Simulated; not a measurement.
Crystal: EuCo2Ge2.

```
Eu Ge Co
1.0
    -1.98628    1.98628    5.25349
     1.98628   -1.98628    5.25349
     1.98628    1.98628   -5.25349
Eu Ge Co
1 2 2
Direct
  0.00000 0.00000 0.00000
  0.63616 0.63616 0.00000
  0.36384 0.36384 0.00000
  0.25000 0.75000 0.50000
  0.75000 0.25000 0.50000
```

The cell is a database's computed one.

```yaml
Program: an electronic-structure code
Task: relaxation of cell and atoms
Functional: PBEsol
Potentials_or_basis: built-in PAW
Cutoff: "420 eV (not typed: the program's choice for these potentials)"
k_mesh: 9 × 9 × 9
Occupations: fermi-dirac, width 0.05 eV
Spin: collinear spin, ferromagnetic start
Starting_moments: "[7.0, 0.0, 0.0, 2.0, 2.0] μB"
```

At the start: volume 16.58 Å³/atom.

Problem. How do energy, volume and symmetry change on relaxing?

Solution. It ends after 6 steps and the volume is 15.93 Å³/atom (-3.9 %); space group I4/mmm (No. 139, to 0.05 Å); moment 6.89 μB per cell.

Step by step:
```csv
step,energy change (eV),largest force (eV/Å),volume (Å³)
1,0.0000,0.2066,82.91
2,-0.0447,0.1135,78.76
3,-0.0484,0.0084,79.80
4,-0.0486,0.0193,79.61
5,-0.0486,0.0002,79.64
6,-0.0469,0.0006,79.64
```

Final structure:
```xyz
5
Lattice="-1.9684 1.9684 5.1385 1.9684 -1.9684 5.1385 1.9684 1.9684 -5.1385" Properties=species:S:1:pos:R:3 pbc="T T T"
Eu    0.0000    0.0000    0.0000
Ge    0.0000    0.0000    6.4952
Ge    0.0000    0.0000    3.7819
Co    1.9684    0.0000    2.5693
Co    0.0000    1.9684    2.5693
```

Caveat: the plane-wave basis is chosen anew once the cell has moved, so the energies of steps on either side of that aren't comparable; without U or exact exchange the f levels are misplaced, which can close gaps and shift moments and volumes; the PAW data sets come from PBE, with cores solved anew for the run's functional, which leaves a small shift of forces and pressure.

Run time: a run of the PBEsol cell relaxation behind this (5 atoms in its input) took 4.4 min (wall time) on one thread of Intel Xeon at 2.3 GHz, with a peak memory of 0.81 GiB. Launch command: `dft run input.yaml --threads 1 --pin off --max-ram 3584MiB --backend cpu --events-out ev --progress --plain --runs-dir out`. The host was shared with other jobs. The program was a development build.
